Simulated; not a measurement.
Cs2HfBr6, space group Fm-3m, a band structure

With the DFT code, driven from Python.

Contents of `cs2hfbr6.extxyz`:
```text
9
Lattice="0.0 5.48243604 5.48243604 5.48243604 0.0 5.48243604 5.48243604 5.48243604 0.0" Properties=species:S:1:pos:R:3 pbc="T T T"
Cs    2.74121802    2.74121802    2.74121802
Cs    8.22365406    8.22365406    8.22365406
Hf    0.00000000    0.00000000    0.00000000
Br    5.48243604    8.35284514    5.48243604
Br    5.48243604    5.48243604    2.61202694
Br    5.48243604    5.48243604    8.35284514
Br    5.48243604    2.61202694    5.48243604
Br    8.35284514    5.48243604    5.48243604
Br    2.61202694    5.48243604    5.48243604
```

Typed at the interpreter:
```pycon
>>> from pathlib import Path
>>> import warnings
>>> import dft
>>> import numpy as np
>>> warnings.simplefilter("ignore", dft.DeckWarning)
>>> crystal = dft.Crystal.from_extxyz("cs2hfbr6.extxyz")
>>> # vertices of the path, as fractions of the reciprocal vectors
>>> path = [
...     ("K", (0.375, 0.375, 0.75)),
...     ("G", (0.0, 0.0, 0.0)),
...     ("L", (0.5, 0.5, 0.5)),
...     ("W", (0.5, 0.25, 0.75)),
...     ("X", (0.5, 0.0, 0.5)),
... ]
>>> model = (
...     crystal.calculation()
...     .basis(470)
...     .functional("pbesol")
...     .kpoints(spacing=0.36)
...     .occupations(dft.OccupationsMethod.FIXED)  # whole-number filling, right only where there is a gap
...     .band_structure([point for _, point in path], intervals=6)
...     .scf(extra_bands=10)
...     .density_of_states(energy_step=0.05, projected=True)
...     .potential_components()
... )
>>> res = model.run(threads=1, pin="off")

>>> data = res.report
>>> data["kweights"]
[0.037037037037037035, 0.2962962962962963, 0.2222222222222222, 0.4444444444444444]
>>> n_atoms = len(data["lattice"]["sites"])
>>> print("F =", round(data["free_energy_ev"], 4), "eV for", n_atoms, "atoms")
F = -43203.5753 eV for 9 atoms
>>> print("E(sigma -> 0) =", round(data["energy_sigma0_ev"], 4), "eV, TS =", round(data["entropy_ts_ev"], 5), "eV")
E(sigma -> 0) = -43203.5753 eV, TS = 0.0 eV
>>> print("closed by", data["closed_by"], "after", data["n_iterations"], "iterations")
closed by deck_thresholds after 7 iterations
>>> dos = res.density_of_states()
>>> energy = np.asarray(dos.energies_ev) - dos.fermi_ev
>>> projected = res.projected_density_of_states()
>>> # electrons in each projected shell, from the curves below the Fermi level
>>> step = energy[1] - energy[0]
>>> for index, site in enumerate(projected.sites):
...     for shell in site.shells:
...         curve = sum(np.sum(part.g_bin_mean_per_ev, axis=0) for part in shell.curves)
...         print(f"site {index} {site.species:2s} {shell.label:3s} filled {curve[energy <= 0].sum() * step:7.3f}  at E_F {np.interp(0, energy, curve):7.3f} /eV")
...
site 0 Cs 5S  filled   1.994  at E_F   0.000 /eV
site 0 Cs 6S  filled   0.303  at E_F   0.000 /eV
site 0 Cs 5P  filled   5.987  at E_F   0.000 /eV
site 1 Cs 5S  filled   1.994  at E_F   0.000 /eV
site 1 Cs 6S  filled   0.303  at E_F   0.000 /eV
site 1 Cs 5P  filled   5.987  at E_F   0.000 /eV
site 2 Hf 5S  filled   1.981  at E_F   0.000 /eV
site 2 Hf 6S  filled   0.648  at E_F   0.000 /eV
site 2 Hf 5P  filled   5.997  at E_F   0.000 /eV
site 2 Hf 5D  filled   2.672  at E_F   0.000 /eV
site 2 Hf 4F  filled  13.998  at E_F   0.000 /eV
site 3 Br 4S  filled   1.869  at E_F   0.000 /eV
site 3 Br 4P  filled   5.439  at E_F   0.062 /eV
site 4 Br 4S  filled   1.869  at E_F   0.000 /eV
site 4 Br 4P  filled   5.439  at E_F   0.062 /eV
site 5 Br 4S  filled   1.869  at E_F   0.000 /eV
site 5 Br 4P  filled   5.439  at E_F   0.062 /eV
site 6 Br 4S  filled   1.869  at E_F   0.000 /eV
site 6 Br 4P  filled   5.439  at E_F   0.062 /eV
site 7 Br 4S  filled   1.869  at E_F   0.000 /eV
site 7 Br 4P  filled   5.439  at E_F   0.062 /eV
site 8 Br 4S  filled   1.869  at E_F   0.000 /eV
site 8 Br 4P  filled   5.439  at E_F   0.062 /eV
>>> folder = Path(res.write_results("parts"))
>>> text = (folder / "v_comp_z.tsv").read_text().splitlines()
>>> rows = np.array([line.split() for line in text if not line.startswith("#")], dtype=float)
>>> print(text[0])
# z_ang	v_loc[eV]	v_h[eV]	v_xc[eV]
>>> print(np.array2string(rows[:: max(len(rows) // 12, 1)], precision=3, suppress_small=True))
[[  0.    -24.052  28.972  -7.165]
 [  0.646 -18.708  23.171  -7.971]
 [  1.292 -14.567  13.968  -9.862]
 [  1.938  -5.767   2.49  -11.153]
 [  2.584  14.426 -12.155  -8.88 ]
 [  3.231  33.65  -26.107  -6.22 ]
 [  3.877  40.248 -31.707  -4.826]
 [  4.523  33.65  -26.107  -6.22 ]
 [  5.169  14.426 -12.155  -8.88 ]
 [  5.815  -5.767   2.49  -11.153]
 [  6.461 -14.567  13.968  -9.862]
 [  7.107 -18.708  23.171  -7.971]]
>>> bands = res.band_structure()
>>> fermi = bands.fermi_energy_ev
>>> print(f"zero of the bands: {fermi:.3f} eV, the Fermi level found on the SCF mesh")
zero of the bands: 2.895 eV, the Fermi level found on the SCF mesh
>>> levels = bands.channels[0].eigenvalues_ev - fermi
>>> filled = round(data["n_electrons"]) // 2
>>> valence, conduction = levels[:, filled - 1], levels[:, filled]
>>> print("k (fractions)              top valence  bottom conduction (eV)")
k (fractions)              top valence  bottom conduction (eV)
>>> for k, lo, hi in zip(bands.kpoints_frac, valence, conduction):
...     print(f"{k[0]:7.3f} {k[1]:7.3f} {k[2]:7.3f} {lo:12.3f} {hi:13.3f}")
...
  0.375   0.375   0.750       -0.142         3.325
  0.313   0.313   0.625       -0.244         3.399
  0.250   0.250   0.500       -0.232         3.436
  0.188   0.188   0.375       -0.131         3.359
  0.125   0.125   0.250       -0.058         3.298
  0.063   0.063   0.125       -0.014         3.263
  0.000   0.000   0.000        0.000         3.252
  0.083   0.083   0.083       -0.012         3.262
  0.167   0.167   0.167       -0.047         3.286
  0.250   0.250   0.250       -0.101         3.314
  0.333   0.333   0.333       -0.163         3.337
  0.417   0.417   0.417       -0.221         3.352
  0.500   0.500   0.500       -0.246         3.357
  0.500   0.458   0.542       -0.249         3.369
  0.500   0.417   0.583       -0.256         3.396
  0.500   0.375   0.625       -0.264         3.423
  0.500   0.333   0.667       -0.270         3.443
  0.500   0.292   0.708       -0.273         3.457
  0.500   0.250   0.750       -0.274         3.461
  0.500   0.208   0.708       -0.202         3.395
  0.500   0.167   0.667       -0.140         3.334
  0.500   0.125   0.625       -0.089         3.282
  0.500   0.083   0.583       -0.052         3.243
  0.500   0.042   0.542       -0.029         3.218
  0.500   0.000   0.500       -0.021         3.210
>>> print(f"on this path: least direct gap {np.min(conduction - valence):.3f} eV, least gap {conduction.min() - valence.max():.3f} eV")
on this path: least direct gap 3.231 eV, least gap 3.210 eV
```

Caveats:
- Total energies depend on the potentials; only differences at equal settings carry meaning. A total without «per atom» is that of the cell as typed.
- The run is spin-unpolarised.
- Along an axis with an odd division the mesh misses the point at one half; a gap read on a finite mesh is an upper bound on this functional's gap.
- Semilocal gaps usually lie well under measured ones.
- With fixed filling the reported Fermi level is the top filled level among the k-points of the SCF.
- Projections exist only for the shells that the potentials hold, some of them semicore, and samples at single energies can miss narrow peaks.
- The empty d shell of the heavier alkali and alkaline-earth atoms, which makes much of a conduction band, may have no channel.
- The structure comes from a database of computed cells and needn't be a stable or known phase.
- Levels are Kohn-Sham eigenvalues on this mesh, without spin-orbit coupling.
- The computed bands are complete only to about 6.1 eV above the Fermi level; beyond that the density of states is undercounted.
- The whole script took 20 s on 1 thread of Arm Neoverse V1, on a shared host, peak memory 0.72 GiB.

(Lines on the test bed's own set-up are left out of the output.)
